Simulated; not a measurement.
Bi2TeSe2 (Skippenite):

```
Bi Te Se
1.0
     2.09150    1.20753    9.71233
    -2.09150    1.20753    9.71233
     0.00000   -2.41506    9.71233
Bi Te Se
2 1 2
Direct
  0.60194 0.60194 0.60194
  0.39806 0.39806 0.39806
  0.00000 0.00000 0.00000
  0.78840 0.78840 0.78840
  0.21160 0.21160 0.21160
```

- Program: an electronic-structure code
- Task: single point
- Functional: PBE
- Potentials or basis: built-in PAW
- Cutoff: 420 eV (not typed: the program's choice for these potentials)
- k mesh: 7 × 7 × 7
- Occupations: fermi-dirac, width 0.05 eV
- Spin: no spin polarisation

On this cell: pressure 4.7 GPa; largest force 1.853 eV/Å; band gap on the k mesh 0.49 eV, direct.

The same run follows on a disturbed copy (atoms moved at random, drawn with an rms of 0.05 Å):

```xyz
5
Lattice="2.0915 1.2075 9.7123 -2.0915 1.2075 9.7123 0.0000 -2.4151 9.7123" Properties=species:S:1:pos:R:3 pbc="T T T"
Bi    0.0460   -0.0301   17.5409
Bi   -0.0021    0.0036   11.5921
Te    0.0305   -0.0162    0.0435
Se    0.0132    0.0157   22.9323
Se    0.0550    0.0785    6.2087
```

Question: What does the disturbed cell give?

Answer: The energy moves by +2.8 meV/atom; pressure 5.5 GPa; largest force 1.887 eV/Å; band gap on the k mesh 0.54 eV, direct.

Forces on the atoms (eV/Å):
```
Bi  -0.027  0.226 -1.475
Bi   0.096 -0.094  1.882
Te  -0.040  0.196 -0.396
Se   0.009  0.008 -0.233
Se  -0.037 -0.335  0.221
```

Stress tensor (GPa, compression positive):
```
 5.01 -0.26  0.39
-0.26  5.36  0.55
 0.39  0.55  5.99
```

Caveats: odd divisions of the mesh miss points on the zone boundary, where band edges often lie, so the gap on the mesh can be too wide; spin-orbit coupling is left out, which as a rule narrows the gap of such compounds by several tenths of an eV; forces of over 1 eV/Å show positions far from the minimum, so gaps and moduli don't describe the material at rest (some runs).

A k mesh can miss the band edges.

Cost: of two timed runs behind this (PBE single point; inputs of 5 atoms), the shorter took 9.8 s of wall time and the longer 64 s, on 2 threads of Arm Neoverse V1. Launch command: `dft run input.yaml --threads 2 --pin off --max-ram 5120MiB --backend cpu --events-out ev --progress --plain --runs-dir out`. The hosts were shared, so the times are rough. The program was a development build.
